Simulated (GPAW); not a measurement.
# SrGaSiH (P3m1) in GPAW: convergence with smearing function

Aim: find how far smearing function must go before the results for SrGaSiH settle, at PBE. This setting moves, with any that are tied to it; all else stays.

Everything below comes from runs of GPAW 26.7.0. Logs are shortened: lines on timing, memory, paths and dates and some standing lists are left out, and cuts for length are marked. The log counts tension as positive stress, the text compression.

### Step 1. The crystal as given

Symmetry: P3m1, No. 156, trigonal system. The conventional cell has a = 4.188 Å, b = 4.188 Å, c = 5.003 Å, α = 90.00°, β = 90.00°, γ = 120.00°. Sr (site symmetry 3m) has 3 H at 2.47 Å as nearest neighbours. Around Ga (site symmetry 3m) lie 1 H at 1.77 Å. Around Si (site symmetry 3m) lie 3 Ga at 2.47 Å. Around H (site symmetry 3m) lie 1 Ga at 1.77 Å.

### Step 2. With smearing function fermi-dirac

The input, run.py:

```python
from ase.dft.bandgap import bandgap
from ase.io import read, write
from ase.units import GPa
from gpaw import GPAW, PW

atoms = read('POSCAR')

calc = GPAW(mode=PW(600),
            xc='PBE',
            kpts={'size': (6, 6, 4), 'gamma': True},
            occupations={'name': 'fermi-dirac', 'width': 0.1},
            nbands=20,
            convergence={'density': 1e-05, 'energy': 1e-05},
            maxiter=100,
            txt='gpaw.txt')
atoms.calc = calc
energy = atoms.get_potential_energy()
forces = atoms.get_forces()
stress = atoms.get_stress()
calc.write('gs.gpw')
write('result.traj', atoms)
print(f'Energy: {energy:.6f} eV')
print('Forces (eV/A):')
print(forces.round(4))
print('Stress (GPa):', (stress / GPa).round(3))
print('Fermi level:', round(calc.get_fermi_level(), 4), 'eV')
print(f'Gap: {bandgap(calc)[0]:.4f} eV, direct: {bandgap(calc, direct=True)[0]:.4f} eV')
```

The input, POSCAR:

```
SrGaSiH
1.0
    4.1881000000      0.0000000000      0.0000000000
   -2.0940500000      3.6270009936      0.0000000000
    0.0000000000      0.0000000000      5.0025000000
Sr Ga Si H
1 1 1 1
Direct
    0.0000000000      0.0000000000      0.0000000000
    0.6666666667      0.3333333333      0.5494000000
    0.3333333333      0.6666666667      0.4444000000
    0.6666666667      0.3333333333      0.9031000000
```

Potentials or basis: GPAW PAW data sets (gpaw-data 1.2.1), pw.

Run with:

```bash
> OMP_NUM_THREADS=1 python run.py
```

gpaw.txt:

```text
__  _  _
 | _ |_)|_||  |
 |__||  | ||/\| - 26.7.0

Input parameters:
  mode=PW(ecut=600.0),
  convergence={'density': 1e-05, 'energy': 1e-05},
  kpts=MonkhorstPack(size=(6, 6, 4), gamma=True),
  maxiter=100,
  nbands=20,
  occupations=Occupations(name='fermi-dirac', width=0.1),
  xc=XC(name='PBE')

Diagonalizing LCAO Hamiltonian
Converting LCAO to pw mode

             H

         Si  Ga

       Sr

Atoms  # Å, Bohr magnetons
|   | symbol |         x |        y |        z |    initial magnetic moments |
|---|--------|-----------|----------|----------|-----------------------------|
| 0 |     Sr |  0.000000 | 0.000000 | 0.000000 | ( 0.0000,  0.0000,  0.0000) |
| 1 |     Ga |  2.094050 | 1.209000 | 2.748374 | ( 0.0000,  0.0000,  0.0000) |
| 2 |     Si | -0.000000 | 2.418001 | 2.223111 | ( 0.0000,  0.0000,  0.0000) |
| 3 |      H |  2.094050 | 1.209000 | 4.517758 | ( 0.0000,  0.0000,  0.0000) |

Unit cell  # Å
| periodic |         x |        y |        z |  lengths |     angles |
|----------|-----------|----------|----------|----------|------------|
|      yes |  4.188100 | 0.000000 | 0.000000 | 4.188100 |  90.000000 |
|      yes | -2.094050 | 3.627001 | 0.000000 | 4.188100 |  90.000000 |
|      yes |  0.000000 | 0.000000 | 5.002500 | 5.002500 | 120.000000 |

Number of symmetries: 6
Symmetry operations  # r_c * U_cc + t_c -> r_c
|   | kind |            matrix            |
|---|------|------------------------------|
| 0 |  σ   |  1, 1, 0,  0,-1, 0,  0, 0, 1 |
| 1 |  E   |  1, 0, 0,  0, 1, 0,  0, 0, 1 |
| 2 |  C3  |  0, 1, 0, -1,-1, 0,  0, 0, 1 |
| 3 |  σ   |  0,-1, 0, -1, 0, 0,  0, 0, 1 |
| 4 |  σ   | -1, 0, 0,  1, 1, 0,  0, 0, 1 |
| 5 |  C3  | -1,-1, 0,  1, 0, 0,  0, 0, 1 |

BZ-sampling:
  Number of BZ points: 144
  Number of IBZ points: 24

  Monkhorst-Pack size: [6, 6, 4]
  Monkhorst-Pack shift: [0.08333333333333333, 0.08333333333333333, 0.125]

K-points  # in reciprocal-cell coordinates
|     |                                coordinates |     weight |
|-----|--------------------------------------------|------------|
|   0 | (  0.00000000,   0.00000000,   0.00000000) | 0.00694444 |
|   1 | (  0.00000000,   0.00000000,   0.25000000) | 0.01388889 |
|   2 | (  0.00000000,   0.00000000,   0.50000000) | 0.00694444 |
|   3 | (  0.16666667,   0.00000000,  -0.25000000) | 0.04166667 |
|   4 | (  0.16666667,   0.00000000,   0.00000000) | 0.04166667 |
|   5 | (  0.16666667,   0.00000000,   0.25000000) | 0.04166667 |
|   6 | (  0.16666667,   0.00000000,   0.50000000) | 0.04166667 |
|   7 | (  0.33333333,  -0.16666667,   0.00000000) | 0.04166667 |
|   8 | (  0.33333333,  -0.16666667,   0.25000000) | 0.08333333 |
|   9 | (  0.33333333,  -0.16666667,   0.50000000) | 0.04166667 |
| ... |                                            |            |
|  23 | (  0.50000000,   0.50000000,   0.50000000) | 0.02083333 |

Plane wave coefficients: 2564
Cutoff: 600.0 eV

Spin-components: 1 (collinear spins)
Bands:           20
Projectors:      18
Spin-degeneracy: 2
Datatype:        complex128

Parallelization:
  kpt:    1
  domain: 1
  band:   1

Density:
  Valence electrons: 18.0
  Components: 1
  Grid points: [24 24 30]
  Charge: 0.0  # |e|

Potential:
  Grid points: [24 24 30]

species:
  Sr:
    name:    Strontium
    Z:       38.0
    valence: 10
    core:    28
    charge:  0.0  # [|e|]
    compensation charges:
      type: gauss
      rc: 0.40  # [Å]
      lmax: 2
    cutoffs:
      filter: 2.39  # [Å]
      core: 1.85  # [Å]
    projectors
    | kind |    occ | energy [eV] | rcut [Å] |
    |------|--------|-------------|----------|
    |   4s |  2.000 |     -40.883 |    1.291 |
    |   5s |  2.000 |      -3.525 |    1.291 |
    |   4p |  6.000 |     -22.826 |    1.291 |
    |    p |        |       4.386 |    1.291 |
    |    d |        |       0.000 |    1.254 |

    Using partial waves for Sr as LCAO basis

  Ga:
    name:    Gallium
    Z:       31.0
    valence: 3
    core:    28
    charge:  0.0  # [|e|]
    compensation charges:
      type: gauss
      rc: 0.37  # [Å]
      lmax: 2
    cutoffs:
      filter: 2.06  # [Å]
      core: 4.17  # [Å]
    projectors
    | kind |    occ | energy [eV] | rcut [Å] |
    |------|--------|-------------|----------|
    |   4s |  2.000 |      -8.945 |    1.164 |
    |   4p |  1.000 |      -2.580 |    1.164 |
    |    s |        |      18.266 |    1.164 |
    |    p |        |      24.631 |    1.164 |
    |    d |        |       0.000 |    1.164 |

    Using partial waves for Ga as LCAO basis

  Si:
    name:    Silicon
    Z:       14.0
    valence: 4
    core:    10
    charge:  0.0  # [|e|]
    compensation charges:
      type: gauss
      rc: 0.33  # [Å]
      lmax: 2
    cutoffs:
      filter: 1.86  # [Å]
      core: 2.06  # [Å]
    projectors
    | kind |    occ | energy [eV] | rcut [Å] |
    |------|--------|-------------|----------|
    |   3s |  2.000 |     -10.812 |    1.058 |
    |   3p |  2.000 |      -4.081 |    1.058 |
    |    s |        |      16.399 |    1.058 |
    |    p |        |      23.130 |    1.058 |
    |    d |        |       0.000 |    1.058 |

    Using partial waves for Si as LCAO basis

  H:
    name:    Hydrogen
    Z:       1.0
    valence: 1
    core:    0
    charge:  0.0  # [|e|]
    compensation charges:
      type: gauss
      rc: 0.15  # [Å]
      lmax: 2
    cutoffs:
      filter: 0.85  # [Å]
      core: 0.53  # [Å]
    projectors
    | kind |    occ | energy [eV] | rcut [Å] |
    |------|--------|-------------|----------|
    |   1s |  1.000 |      -6.494 |    0.476 |
    |    s |        |      20.717 |    0.476 |
    |    p |        |       0.000 |    0.476 |

    Using partial waves for H as LCAO basis

Reference energy: -147280.275949  # eV

eigensolver:
  PPCG
  Converge bands: occupied
  niter=2

density mixing:
  MSR1-Mixer
  Pratt-step length: 0.05
  Maximum mixing coefficient: 0.75
  Old densities: 10
  SVD Regularization: 0.005
  Good broyden scale: 1.0
  Trust region scale: 1.0
  Backstep threshold: 4.0
  History deletion threshold: 6.0
  Fourier metric: weight=20.0, sigma=0.015

occupation numbers:
  Fermi-Dirac:
    width: 0.1000  # eV

poisson solver:
  ecut: 4800.0  # eV

xc functional:
  name: PBE with 2 nearest neighbor stencil

convergence criteria:
- Maximum integral of absolute [dens]ity change: 1e-05 electrons / valence electron
- Maximum [total energy] change in last 3 cyles: 1e-05 eV / valence electron
- Maximum integral of absolute [eigenst]ate change: 4e-08 eV^2 / valence electron
maximum number of iterations: 100

SCF iterations
|iter     | |      energy | eigst |  dens |
|---------|-|-------------|-------|-------|
|iter:   1| |  -15.349386 | -0.09 |       |
|iter:   2| |  -15.294092 | -2.12 | -0.99 |
|iter:   3| |  -14.950664 | -1.97 | -1.03 |
|iter:   4| |  -14.938416 | -3.06 | -1.57 |
|iter:   5| |  -14.939008 | -4.55 | -2.06 |
|iter:   6| |  -14.939190 | -5.25 | -2.44 |
|iter:   7| |  -14.939199 | -6.73 | -3.34 |
|iter:   8| |  -14.939201c| -7.68c| -3.85 |
|iter:   9| |  -14.939201c| -7.98c| -4.66 |
|iter:  10| |  -14.939201c| -8.83c| -5.24c|

Converged in 10 steps
Energy contributions relative to reference atoms: (reference = -147280.275949)

Energy contributions:
  Kinetic:          25.290820
  Coulomb:         -19.995223
  Zero:             -0.226016
  External:          0.000000
  Xc:              -20.007653
  Entropy:          -0.002257
  Spinorbit:         0.000000
  ----------------------------
  Free energy:     -14.940330
  Extrapolated:    -14.939201

dipole moment: (-8.070779, -14.326206, -18.972757)  # |e|*Ang

Fermi level: 5.828
Eigenvalues  # (at kpt = [0.000, 0.000, 0.000])
| band index |      eig [eV] | occ [0-2] |
|------------|---------------|-----------|
|          0 |       -29.579 |     2.000 |
|          1 |       -11.725 |     2.000 |
|          2 |       -11.531 |     2.000 |
|          3 |       -11.531 |     2.000 |
|          4 |        -4.402 |     2.000 |
|          5 |         1.093 |     2.000 |
[... 9 lines left out ...]
|         15 |        10.215 |     0.000 |
|         16 |        10.215 |     0.000 |
|        ... |               |           |
|         19 |        13.890 |     0.000 |

Gap: 0.495 eV
Transition (v -> c):
  (s=0, k=2, n=8, [0.00, 0.00, 0.50]) -> (s=0, k=21, n=9, [0.50, 0.50, 0.00])
Direct/indirect transitions are different
Direct gap: 1.185 eV
Transition at: (s=0, k=2, n=8, [0.00, 0.00, 0.50])

Forces  # eV/Ang
|        x |        y |        z |
|----------|----------|----------|
|  0.00000 |  0.00000 |  0.00059 |  # Sr   0
|  0.00000 | -0.00000 | -0.14310 |  # Ga   1
| -0.00000 |  0.00000 | -0.04709 |  # Si   2
| -0.00000 | -0.00000 |  0.18965 |  # H    3

Stress tensor  # eV/Ang^3
|         x |         y |         z |
|-----------|-----------|-----------|
| -0.006667 |  0.000000 | -0.000000 |
|  0.000000 | -0.006667 |  0.000000 |
| -0.000000 |  0.000000 | -0.004452 |

# Writing to gs.gpw (mode='')
```

Run time: 23 s. Hardware: 1 thread of Arm Neoverse V1, shared host; peak memory 0.18 GiB.

Results:

```yaml
Free_energy: -14.9403 eV
Pressure: 0.9 GPa
Largest_force: 0.190 eV/Å
Band_gap_on_the_k_mesh: 0.50 eV, indirect (least direct gap 1.18 eV)
```

### Step 3. With smearing function gaussian

run.py, as its differences from that of step 2:

```diff
@@ -10,3 +10,3 @@
             kpts={'size': (6, 6, 4), 'gamma': True},
-            occupations={'name': 'fermi-dirac', 'width': 0.1},
+            occupations={'name': 'methfessel-paxton', 'order': 0, 'width': 0.1},
             nbands=20,
```

POSCAR is that of step 2.

Potentials or basis: GPAW PAW data sets (gpaw-data 1.2.1), pw.

Run with:

```bash
> OMP_NUM_THREADS=1 python run.py
```

It took 23 s on 1 thread of Arm Neoverse V1, shared host; peak memory 0.19 GiB.

Results (log left out):

- Free energy: -14.9398 eV
- Pressure: 1.0 GPa
- Largest force: 0.190 eV/Å
- Band gap on the k mesh: 0.49 eV, indirect (least direct gap 1.18 eV)

### Step 4. With smearing function marzari-vanderbilt

run.py, as its differences from that of step 3:

```diff
@@ -10,3 +10,3 @@
             kpts={'size': (6, 6, 4), 'gamma': True},
-            occupations={'name': 'methfessel-paxton', 'order': 0, 'width': 0.1},
+            occupations={'name': 'marzari-vanderbilt', 'width': 0.1},
             nbands=20,
```

POSCAR is that of step 3.

Run with:

```bash
> OMP_NUM_THREADS=1 python run.py
```

Run time: 23 s. Hardware: 1 thread of Arm Neoverse V1, shared host; peak memory 0.18 GiB.

The run converged. Its results:

| Item | Value |
| --- | --- |
| Free energy | -14.9397 eV |
| Pressure | 1.0 GPa |
| Largest force | 0.190 eV/Å |
| Band gap on the k mesh | 0.49 eV, indirect (least direct gap 1.18 eV) |

### Step 5. With smearing function methfessel-paxton

run.py, as its differences from that of step 4:

```diff
@@ -10,3 +10,3 @@
             kpts={'size': (6, 6, 4), 'gamma': True},
-            occupations={'name': 'marzari-vanderbilt', 'width': 0.1},
+            occupations={'name': 'methfessel-paxton', 'width': 0.1, 'order': 1},
             nbands=20,
```

POSCAR is that of step 4.

Run with:

```bash
> OMP_NUM_THREADS=1 python run.py
```

It took 23 s on 1 thread of Arm Neoverse V1, shared host; peak memory 0.18 GiB.

It converged, with:

```
Free energy            : -14.9397 eV
Pressure               : 1.0 GPa
Largest force          : 0.190 eV/Å
Band gap on the k mesh : 0.49 eV, indirect (least direct gap 1.18 eV)
```

### Step 6. With smearing function tetrahedron-method

run.py, as its differences from that of step 5:

```diff
@@ -10,3 +10,3 @@
             kpts={'size': (6, 6, 4), 'gamma': True},
-            occupations={'name': 'methfessel-paxton', 'width': 0.1, 'order': 1},
+            occupations={'name': 'tetrahedron-method'},
             nbands=20,
```

POSCAR is that of step 5.

Potentials or basis: GPAW PAW data sets (gpaw-data 1.2.1), pw.

Run with:

```bash
> OMP_NUM_THREADS=1 python run.py
```

Run time: 23 s. Hardware: 1 thread of Arm Neoverse V1, shared host; peak memory 0.18 GiB.

The run converged. Its results:

```yaml
Free_energy: -14.9398 eV
Pressure: 1.0 GPa
Largest_force: 0.190 eV/Å
Band_gap_on_the_k_mesh: 0.49 eV, indirect (least direct gap 1.18 eV)
```

### Step 7. With smearing function improved-tetrahedron-method

run.py, as its differences from that of step 6:

```diff
@@ -10,3 +10,3 @@
             kpts={'size': (6, 6, 4), 'gamma': True},
-            occupations={'name': 'tetrahedron-method'},
+            occupations={'name': 'improved-tetrahedron-method'},
             nbands=20,
```

POSCAR is that of step 6.

Run with:

```bash
> OMP_NUM_THREADS=1 python run.py
```

It took 23 s on 1 thread of Arm Neoverse V1, shared host; peak memory 0.18 GiB.

Results (log left out):

| Quantity | Value |
| --- | --- |
| Free energy | -14.9398 eV |
| Pressure | 1.0 GPa |
| Largest force | 0.190 eV/Å |
| Band gap on the k mesh | 0.49 eV, indirect (least direct gap 1.18 eV) |

### Step 8. With smearing function fixed

run.py, as its differences from that of step 7:

```diff
@@ -10,3 +10,3 @@
             kpts={'size': (6, 6, 4), 'gamma': True},
-            occupations={'name': 'improved-tetrahedron-method'},
+            occupations={'width': 0.0},
             nbands=20,
```

POSCAR is that of step 7.

Run with:

```bash
> OMP_NUM_THREADS=1 python run.py
```

It took 23 s on 1 thread of Arm Neoverse V1, shared host; peak memory 0.18 GiB.

It converged, with:

| Property | Result |
| --- | --- |
| Free energy | -14.9398 eV |
| Pressure | 1.0 GPa |
| Largest force | 0.190 eV/Å |
| Band gap on the k mesh | 0.49 eV, indirect (least direct gap 1.18 eV) |

### Step 9. The series at a glance

```tsv
smearing function	energy less the tightest run, at zero smearing (meV/atom)	SCF cycles	CPU time (s)	peak memory (GiB)
fermi-dirac	0.15	10	23	0.18
gaussian	0.00	10	23	0.19
marzari-vanderbilt	0.03	10	23	0.18
methfessel-paxton	0.02	10	23	0.18
tetrahedron-method	0.00	10	23	0.18
improved-tetrahedron-method	0.00	10	23	0.18
fixed	0.00	10	23	0.18
```

Against the tightest run, the energy stays within 1 meV/atom from fermi-dirac on. The tightest run that finished is the yardstick and may itself not be fully converged.
